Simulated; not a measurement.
# A crystal of composition HgI2 at more than one level of theory

Plane-wave PAW calculations, scalar-relativistic unless spin-orbit coupling is named; Γ-centred meshes, relaxations with the symmetry kept. Pressure is positive in compression. No spin polarisation at the first level.

Cutoff 420 eV; k points 6×6×2 on the computed 6-atom cell (Γ-centred); Gaussian smearing, width 0.02 eV; no spin polarisation.

Structure relaxed with PBE+D3(BJ):

```
CELL_PARAMETERS angstrom
2.28214 -3.74451 0.00000
2.28214 3.74451 0.00000
0.00000 0.00000 13.57279
ATOMIC_POSITIONS crystal
Hg 0.34880 0.65120 0.99625
Hg 0.65120 0.34880 0.49625
I 0.08941 0.91059 0.85981
I 0.91059 0.08941 0.35981
I 0.60865 0.39135 0.13214
I 0.39135 0.60865 0.63214
```

**Question.** What changes with PBEsol (relaxed anew)?

**Answer.**
```json
{"level": "PBE+D3(BJ)", "cell": "relaxed", "cutoff (eV)": "420", "k mesh": "6×6×2", "primitive cell": "a = 4.39 Å, b = 4.39 Å, c = 13.57 Å, α = 90.00°, β = 90.00°, γ = 117.28°", "V (Å³/atom)": "38.7", "P (GPa; residual where relaxed)": "0.01", "gap on mesh (eV)": "1.70"}
{"level": "PBEsol", "cell": "relaxed", "cutoff (eV)": "420", "k mesh": "6×6×2", "primitive cell": "a = 4.35 Å, b = 4.35 Å, c = 13.45 Å, α = 90.00°, β = 90.00°, γ = 114.56°", "V (Å³/atom)": "38.6", "P (GPa; residual where relaxed)": "0.00", "gap on mesh (eV)": "1.76"}
```

Spin-orbit coupling is left out.

Cost: 2 runs of about 10 core-minutes in all, on Intel Xeon Platinum 8488C (Sapphire Rapids) (shared hosts).